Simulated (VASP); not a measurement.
# From VASP inputs to the unnamed code: CdAs2 (strained database structure)

INCAR

```
SIGMA = 0.02
LREAL = .FALSE.
NELM = 120
ISIF = 2
LASPH = .TRUE.
ISMEAR = -1
GGA = PE
IBRION = -1
NSW = 0
ENCUT = 520
NBANDS = 31
PREC = Accurate
LCHARG = .FALSE.
LWAVE = .FALSE.
EDIFF = 1E-7
```

KPOINTS

```
KPOINTS created by Atomic Simulation Environment
0
Gamma
6 6 6
0 0 0
```

KPOINTS_OPT

```
special points
7
Reciprocal
0.0000000000 0.0000000000 0.0000000000 1
0.0000000000 0.0000000000 0.5000000000 1
-0.5000000000 0.5000000000 0.5000000000 1
0.3355242185 0.3355242185 -0.3355242185 1
-0.3355242185 0.6644757815 0.3355242185 1
0.2500000000 0.2500000000 0.2500000000 1
0.0000000000 0.5000000000 0.0000000000 1
```

POSCAR

```
Cd As
 1.0000000000000000
    -3.9117137443000001    3.9117137443000001    2.2879241309000000
     3.9117137443000001   -3.9117137443000001    2.2879241309000000
     3.9117137443000001    3.9117137443000001   -2.2879241309000000
 Cd  As
   2   4
Cartesian
  0.0000000000000000  3.9117137443000001  1.1439620654500000
 -0.0000000000000000  0.0000000000000000 -0.0000000000000000
  3.4673649397624833  1.9558568721500000  0.5719810327250001
  1.9558568721500005  3.4673649397624828 -0.5719810327250003
  0.4443488045375179  1.9558568721499998  2.8599051636250001
  1.9558568721500000  0.4443488045375177  1.7159430981750006
```

VASP ran with the recommended PBE PAW datasets (44 valence electrons in the cell).

Question: Translate these files to an unnamed-code input.

Answer: 

```yaml
crystal:
  lattice:
    - [-3.9117137443, 3.9117137443, 2.2879241309]
    - [3.9117137443, -3.9117137443, 2.2879241309]
    - [3.9117137443, 3.9117137443, -2.2879241309]
  atoms:
    - { symbol: Cd, position: [0.75, 0.25, 0.5] }
    - { symbol: Cd, position: [0.0, 0.0, 0.0] }
    - { symbol: As, position: [0.375, 0.5682027963, 0.6932027963] }
    - { symbol: As, position: [0.3182027963, 0.125, 0.6932027963] }
    - { symbol: As, position: [0.875, 0.6817972037, 0.3067972037] }
    - { symbol: As, position: [0.4317972037, 0.625, 0.3067972037] }
kpoints:
  mp_grid: { grid: [6, 6, 6] }
  band_path:
    path:
      - [0.0, 0.0, 0.0]
      - [0.0, 0.0, 0.5]
      - [-0.5, 0.5, 0.5]
      - [0.3355242185, 0.3355242185, -0.3355242185]
      - [-0.3355242185, 0.6644757815, 0.3355242185]
      - [0.25, 0.25, 0.25]
      - [0.0, 0.5, 0.0]
    npoints: 1
hamiltonian:
  xc: pbe
scf:
  occupations: { method: fermi_dirac, width: 0.02 }
  n_extra_bands: 5
output:
  forces: true
  stress: true
  eigenvalues: true
```

Other inputs would serve too.

```json
{"": "gap between bands v and c", "VASP": "0.46 eV", "unnamed code": "0.45 eV"}
{"": "least direct gap", "VASP": "0.98 eV", "unnamed code": "0.98 eV"}
{"": "pressure", "VASP": "7.0 GPa", "unnamed code": "6.6 GPa"}
{"": "largest force", "VASP": "0.31 eV/Å", "unnamed code": "0.26 eV/Å"}
```

The two codes use different PAW datasets and cutoffs. VASP's cell holds 44 valence electrons and the unnamed code's 100. The unnamed code's stress includes a Pulay correction; VASP's doesn't.

Timing: the PBE single point behind this (6 atoms in its input) took 2.4 min of wall time on one MPI rank of Intel Xeon Platinum 8488C. The command was `mpirun -np 1 vasp_std`. The host was shared with other jobs, which can slow a run.
